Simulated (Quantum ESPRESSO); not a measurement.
# MnAu (Pm-3m) in Quantum ESPRESSO: reference runs, part 2 of 2

Quantum ESPRESSO 7.5. Earlier steps stand in the parts before.

### 3 Single point, PBEsol, collinear spin, ferromagnetic start (atoms moved at random, drawn with an rms of 0.05 Å)

The input, pw.in:

```
&CONTROL
  calculation = 'scf'
  prefix = 'pwscf'
  outdir = './tmp'
  pseudo_dir = './pseudo'
  tprnfor = .true.
  tstress = .true.
  disk_io = 'nowf'
/
&SYSTEM
  ibrav = 0
  nat = 2
  ntyp = 2
  ecutwfc = 45
  ecutrho = 360
  nbnd = 23
  occupations = 'smearing'
  smearing = 'fd'
  degauss = 0.00367493
  nspin = 2
  starting_magnetization(1) = 0
  starting_magnetization(2) = 0.2667
/
&ELECTRONS
  conv_thr = 4d-10
  electron_maxstep = 120
  mixing_beta = 0.3
/
ATOMIC_SPECIES
Au   196.9666 au_pbesol_v1.uspp.F.UPF
Mn    54.9380 mn_pbesol_v1.5.uspp.F.UPF
CELL_PARAMETERS angstrom
   3.2077580700    0.0000000000    0.0000000000
   0.0000000000    3.2077580700    0.0000000000
   0.0000000000    0.0000000000    3.2077580700
ATOMIC_POSITIONS crystal
Au    -0.0006420000   -0.0036180000   -0.0215510000
Mn     0.5004550000    0.5144430000    0.4986280000
K_POINTS automatic
8 8 8 0 0 0
```

Potentials or basis: GBRV 1.5 PBEsol.

Run with:

```console
$ OMP_NUM_THREADS=1 mpirun -n 2 pw.x -nk 2 -in pw.in > pw.out
```

pw.out:

```text
This program is part of the open-source Quantum ESPRESSO suite
     for quantum simulation of materials; please cite
         "P. Giannozzi et al., J. Phys.:Condens. Matter 21 395502 (2009);
         "P. Giannozzi et al., J. Phys.:Condens. Matter 29 465901 (2017);
         "P. Giannozzi et al., J. Chem. Phys. 152 154105 (2020);
     in publications or presentations arising from this work. More details at

     K-points division:     npool     =       2
     Subspace diagonalization in iterative solution of the eigenvalue problem:
     a serial algorithm will be used

     G-vector sticks info
     --------------------
     sticks:   dense  smooth     PW     G-vecs:    dense   smooth      PW
     Sum        1049     517    177                25677     9045    1647

     Using Slab Decomposition

     bravais-lattice index     =            0
     lattice parameter (alat)  =       6.0618  a.u.
     unit-cell volume          =     222.7416 (a.u.)^3
     number of atoms/cell      =            2
     number of atomic types    =            2
     number of electrons       =        26.00
     number of Kohn-Sham states=           23
     kinetic-energy cutoff     =      45.0000  Ry
     charge density cutoff     =     360.0000  Ry
     scf convergence threshold =      4.0E-10
     mixing beta               =       0.3000
     number of iterations used =            8  plain     mixing
     Exchange-correlation= SLA  PW   PSX  PSC
                           (   1   4  10   8   0   0   0)

     celldm(1)=   6.061784  celldm(2)=   0.000000  celldm(3)=   0.000000
     celldm(4)=   0.000000  celldm(5)=   0.000000  celldm(6)=   0.000000

     crystal axes: (cart. coord. in units of alat)
               a(1) = (   1.000000   0.000000   0.000000 )
               a(2) = (   0.000000   1.000000   0.000000 )
               a(3) = (   0.000000   0.000000   1.000000 )

     reciprocal axes: (cart. coord. in units 2 pi/alat)
               b(1) = (  1.000000  0.000000  0.000000 )
               b(2) = (  0.000000  1.000000  0.000000 )
               b(3) = (  0.000000  0.000000  1.000000 )

     PseudoPot. # 1 for Au read from file:
     au_pbesol_v1.uspp.F.UPF
     Pseudo is Ultrasoft + core correction, Zval = 11.0
     Generated by new atomic code, or converted to UPF format
     Using radial grid of  985 points,  7 beta functions with:
                l(1) =   0
                l(2) =   0
                l(3) =   1
                l(4) =   1
                l(5) =   2
                l(6) =   2
                l(7) =   3
     Q(r) pseudized with  6 coefficients,  rinner =    1.900   1.900   1.900
                                                       1.900   1.900   1.900
                                                       1.900

     PseudoPot. # 2 for Mn read from file:
     mn_pbesol_v1.5.uspp.F.UPF
     Pseudo is Ultrasoft + core correction, Zval = 15.0
     Generated by new atomic code, or converted to UPF format
     Using radial grid of  859 points,  6 beta functions with:
                l(1) =   0
                l(2) =   0
                l(3) =   1
                l(4) =   1
                l(5) =   2
                l(6) =   2
     Q(r) pseudized with  8 coefficients,  rinner =    0.950   0.950   0.950
                                                       0.950   0.950

     atomic species   valence    mass     pseudopotential
     Au               11.00   196.96660     Au( 1.00)
     Mn               15.00    54.93800     Mn( 1.00)

     Starting magnetic structure
     atomic species   magnetization
     Au              0.000
     Mn              0.267

     No symmetry found

   Cartesian axes

     site n.     atom                  positions (alat units)
         1        Au     tau(   1) = (  -0.0006420  -0.0036180  -0.0215510  )
         2        Mn     tau(   2) = (   0.5004550   0.5144430   0.4986280  )

     number of k points=   260  Fermi-Dirac smearing, width (Ry)=  0.0037

     Number of k-points >= 100: set verbosity='high' to print them.

     Dense  grid:    25677 G-vectors     FFT dimensions: (  40,  40,  40)

     Smooth grid:     9045 G-vectors     FFT dimensions: (  25,  25,  25)

     Check: negative core charge=   -0.000009
     Generating pointlists ...
     new r_m :   0.3479 (alat units)  2.1090 (a.u.) for type    1
     new r_m :   0.3479 (alat units)  2.1090 (a.u.) for type    2

     Initial potential from superposition of free atoms

     starting charge      25.4998, renormalised to      26.0000
     Starting wfcs are   22 randomized atomic wfcs +    1 random wfcs

     Self-consistent Calculation

     iteration #  1     ecut=    45.00 Ry     beta= 0.30
     Davidson diagonalization with overlap
     ethr =  1.00E-02,  avg # of iterations =  4.6

     total energy              =    -325.72058085 Ry
     estimated scf accuracy    <       0.61598794 Ry

     total magnetization       =     3.89 Bohr mag/cell
     absolute magnetization    =     3.94 Bohr mag/cell
[... 109 lines left out ...]
     total energy              =    -325.81553709 Ry
     estimated scf accuracy    <          1.2E-09 Ry

     total magnetization       =     4.09 Bohr mag/cell
     absolute magnetization    =     4.22 Bohr mag/cell

     iteration # 12     ecut=    45.00 Ry     beta= 0.30
     Davidson diagonalization with overlap
     c_bands:  1 eigenvalues not converged
     ethr =  4.50E-12,  avg # of iterations =  4.8

     negative rho (up, down):  0.000E+00 2.367E-05

     Magnetic moment per site  (integrated on atomic sphere of radius R)
     atom   1 (R=0.348)  charge=  8.8993  magn=  0.0865
     atom   2 (R=0.348)  charge= 13.4598  magn=  3.8798

     End of self-consistent calculation

     Number of k-points >= 100: set verbosity='high' to print the bands.

     the Fermi energy is    14.6342 ev

!    total energy              =    -325.81553710 Ry
     estimated scf accuracy    <          2.1E-10 Ry
     smearing contrib. (-TS)   =      -0.00079200 Ry
     internal energy E=F+TS    =    -325.81474510 Ry

     The total energy is F=E-TS. E is the sum of the following terms:
     one-electron contribution =    -103.13773561 Ry
     hartree contribution      =      71.17076595 Ry
     xc contribution           =     -88.32481844 Ry
     ewald contribution        =    -205.52295700 Ry

     total magnetization       =     4.09 Bohr mag/cell
     absolute magnetization    =     4.22 Bohr mag/cell

     convergence has been achieved in  12 iterations

     negative rho (up, down):  0.000E+00 2.367E-05

     Forces acting on atoms (cartesian axes, Ry/au):

     atom    1 type  1   force =     0.00053971    0.00876393    0.00975771
     atom    2 type  2   force =    -0.00053971   -0.00876393   -0.00975771

     Total force =     0.018564     Total SCF correction =     0.000053

     Computing stress (Cartesian axis) and pressure

     negative rho (up, down):  0.000E+00 2.367E-05
          total   stress  (Ry/bohr**3)                   (kbar)     P=      -57.82
  -0.00038536   0.00000113   0.00000126          -56.69        0.17        0.19
   0.00000113  -0.00039561   0.00002045            0.17      -58.20        3.01
   0.00000126   0.00002045  -0.00039815            0.19        3.01      -58.57

=------------------------------------------------------------------------------=
   JOB DONE.
=------------------------------------------------------------------------------=
```

It took 1.8 min on 2 MPI ranks of Arm Neoverse V1, shared host; peak memory 0.48 GiB.

Results:

```yaml
Free_energy: -4432.9462 eV
Pressure: -5.8 GPa
Largest_force: 0.338 eV/Å
Band_gap_on_the_k_mesh: none (metal or under the smearing width)
Net_moment: 4.09 μB per cell
Absolute_moment: 4.22 μB per cell
Site_moments: Au +0.09; Mn +3.88 μB
Valence_electrons_inside_the_program's_atomic_spheres: Au 8.90; Mn 13.46
```

Forces in eV/Å, atoms in the order of the input:
```
Au   0.014  0.225  0.251
Mn  -0.014 -0.225 -0.251
```

Levels at points of the mesh, in eV from the Fermi level:
Spin up:
```tsv
k point	band 13	band 14	band 15	band 16	band 17	band 18
(0.00, 0.00, 0.00)	-1.52	-1.51	-1.48	6.11	6.13	6.14
(0.00, 0.00, -0.50)	-2.68	-2.22	-2.16	-1.27	11.89	11.97
(0.00, -0.50, -0.50)	-1.27	-1.26	-0.98	-0.96	2.43	4.98
(-0.50, -0.50, -0.50)	-1.88	-1.88	3.16	5.29	5.38	5.43
(-0.50, 0.00, 0.00)	-2.66	-2.20	-2.16	-1.28	11.90	11.96
(0.00, -0.50, 0.00)	-2.67	-2.21	-2.16	-1.27	11.89	11.97
(-0.50, 0.00, 0.50)	-1.28	-1.28	-0.98	-0.97	2.44	4.98
(-0.50, 0.50, 0.00)	-1.28	-1.28	-0.98	-0.97	2.44	4.99
```
Spin down:
```
              k point  band 9  band 10  band 11  band 12  band 13  band 14
   (0.00, 0.00, 0.00)   -3.97    -3.97     0.83     0.86     1.89     1.89
  (0.00, 0.00, -0.50)   -3.99    -3.72    -2.12     0.03     0.63     0.63
 (0.00, -0.50, -0.50)   -3.01    -1.48    -0.57    -0.57     1.20     1.93
(-0.50, -0.50, -0.50)   -2.96    -1.23    -1.22    -1.22     2.22     2.22
  (-0.50, 0.00, 0.00)   -3.99    -3.72    -2.12     0.03     0.64     0.64
  (0.00, -0.50, 0.00)   -3.99    -3.72    -2.12     0.03     0.63     0.63
  (-0.50, 0.00, 0.50)   -3.01    -1.49    -0.57    -0.57     1.18     1.92
  (-0.50, 0.50, 0.00)   -3.01    -1.49    -0.57    -0.57     1.18     1.92
```
